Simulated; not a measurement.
The system is LuN.

```xyz
2
Lattice="0.0000 2.3830 2.3830 2.3830 0.0000 2.3830 2.3830 2.3830 0.0000" Properties=species:S:1:pos:R:3 pbc="T T T"
Lu    0.0000    0.0000    0.0000
N     2.3830    2.3830    2.3830
```

Base run:

| Property | Result |
| --- | --- |
| Program | unnamed code |
| Functional | BLYP |
| Potentials or basis | built-in PAW |
| Cutoff | 420 eV (not typed: the program's choice for these potentials) |
| k mesh | 10 × 10 × 10 |
| Occupations | fermi-dirac, width 0.05 eV |
| Spin | no spin polarisation |

Its results: band gap on the k mesh 0.06 eV, indirect (least direct gap 0.70 eV); pressure 5.3 GPa.

Q: After a change of settings the same cell gave: band gap on the k mesh none (metal or under the smearing width); pressure 3.8 GPa. Which change was it?
A. functional from BLYP to r2SCAN; cutoff from 420 eV (not typed: the program's choice for these potentials) to 500 eV (not typed: the program's choice for these potentials)
B. functional from BLYP to RPBE
C. functional from BLYP to revPBE
D. functional from BLYP to PBEsol

A: B.

Caveats: spin-orbit coupling is left out, which moves the levels of the heavy elements; the PAW data sets come from PBE, with cores solved anew for the run's functional, which leaves a small shift of forces and pressure.

Runs at the PBE level aren't shown here.

Wall-clock times with 2 atoms in the input: revPBE band structure, 1.4 s; BLYP band structure, 1.5 s; RPBE band structure, 1.6 s; PBEsol band structure, 1.7 s; r2SCAN band structure, 3.8 s. They ran on 2 threads of Intel Xeon Platinum 8488C (Sapphire Rapids). This isn't a like-for-like benchmark. The hosts were shared with other jobs. The program was a development build.
